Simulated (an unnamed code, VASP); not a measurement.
# AlAs: VASP beside the unnamed code

```xyz
2
Lattice="0.0000 2.8304 2.8304 2.8304 0.0000 2.8304 2.8304 2.8304 0.0000" Properties=species:S:1:pos:R:3 pbc="T T T"
As    4.2538    4.2351    4.2423
Al   -0.0853    0.0694    0.0741
```

Change from the starting cell: atoms moved at random, drawn with an rms of 0.15 Å.

Alike in both runs: task optical spectrum; functional PBEsol0; k mesh 4 × 4 × 4; occupations fermi-dirac, width 0.02 eV; no spin polarisation.

```csv
,VASP,unnamed code
version,VASP 6.6.1,unnamed code
potentials or method,"VASP PAW PBE potentials, release 64 (As, Al)",unnamed-code PAW
plane-wave cutoff (eV),500,420
valence electrons in the cell,8,18
```

```csv
,VASP,unnamed code,unnamed code less VASP
gap on the k mesh at the Fermi level (eV),2.40,2.35,-0.047
least direct gap on the mesh (eV),3.32,3.28,-0.038
```

The two sets of potentials don't hold the same shells in valence.

Caveats: the k mesh is coarse (spacing up to 0.48 Å⁻¹), so the values aren't converged, least of all with exact exchange; spectra need much finer meshes, so this one isn't converged; independent-particle spectra lack excitons. A k mesh can miss the band edges.

Time and hardware:

|  | VASP | unnamed code |
| --- | --- | --- |
| wall time | not given | 19 s |
| run on | 1 core | 2 threads |
| processor | Intel Xeon 6975P-C (Granite Rapids) | Intel Xeon 6975P-C (Granite Rapids) |
| launch command | `mpirun -np 1 vasp_std > vasp.out` | `dft run input.yaml --threads 2 --pin off --max-ram 5632MiB --backend cpu --events-out ev --progress --plain --runs-dir out` |

Each run was timed once on a shared host, so it is rough. A time includes anything else that the run computed. The unnamed code was a development build.
